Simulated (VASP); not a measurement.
The system is Sr3AsN.

```
Sr As N
1.0
     5.09567    0.00000    0.00000
     0.00000    5.09567    0.00000
     0.00000    0.00000    5.09567
Sr As N
3 1 1
Cartesian
  0.0000 2.5478 2.5478
  2.5478 0.0000 2.5478
  2.5478 2.5478 0.0000
  0.0000 0.0000 0.0000
  2.5478 2.5478 2.5478
```

The cell comes from a database or a generator and needn't be the stable form of this composition.

Base run:

| Quantity | Value |
| --- | --- |
| Program | VASP 6.6.1 |
| Functional | PBE |
| Potentials or basis | VASP PAW PBE potentials, release 64 (Sr_sv, As, N) |
| Cutoff | 520 eV |
| k mesh | 4 × 4 × 4 |
| Occupations | gaussian, width 0.01 eV |
| Spin | no spin polarisation |

Its results: band gap on the k mesh 0.44 eV, direct; pressure 0.8 GPa.

The run is repeated on the same cell with these changes: k mesh from 4 × 4 × 4 to 2 × 2 × 2. What comes out?

Band gap on the k mesh 0.34 eV, direct; pressure 1.7 GPa.

Caveats: some runs use coarse meshes.

Time and hardware: of two timed runs behind this (PBE single point; inputs of 5 atoms), the shorter needed 31 s of wall time and the longer 60 s, on one MPI rank of AMD EPYC 7R43 (Zen 3). Launch command: `mpirun -np 1 vasp_std > vasp.out`. The hosts were shared with other jobs, which can slow a run.
